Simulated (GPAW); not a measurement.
# CaCd in GPAW: convergence with bands over the usual count

The system is CaCd.

```xyz
2
Lattice="3.8093 0.0000 0.0000 0.0000 3.8093 0.0000 0.0000 0.0000 3.8093" Properties=species:S:1:pos:R:3 pbc="T T T"
Cd    1.9046    1.9046    1.9046
Ca    0.0000    0.0000    0.0000
```

The cell comes from a database or a generator and needn't be the stable form of this composition.

| Quantity | Value |
| --- | --- |
| Program | GPAW 26.7.0 |
| Task | convergence study |
| Functional | PBE |
| Potentials or basis | GPAW PAW data sets (gpaw-data 1.2.1) |
| Cutoff | 600 eV |
| Basis | pw |
| k mesh | 7 × 7 × 7 |
| Occupations | fermi-dirac, width 0.05 eV |
| Spin | no spin polarisation |

These are the settings of the first run; the series varies bands over the usual count, with any setting tied to it.

Hardware: 1 thread of Arm Neoverse V1 (shared host).

```csv
bands over the usual count,"energy less the tightest run, at zero smearing (meV/atom)",SCF cycles,CPU time (s),peak memory (GiB)
0.72,0.00,10,12,0.15
0.8,0.00,10,13,0.15
0.9,0.00,10,13,0.15
1,0.00,10,14,0.16
1.3,0.00,10,19,0.16
1.7,0.00,10,25,0.16
2.5,0.00,11,38,0.18
```

Against the tightest run, the energy stays within 1 meV/atom from 0.72 on. The tightest run that finished is the yardstick and may itself not be fully converged.
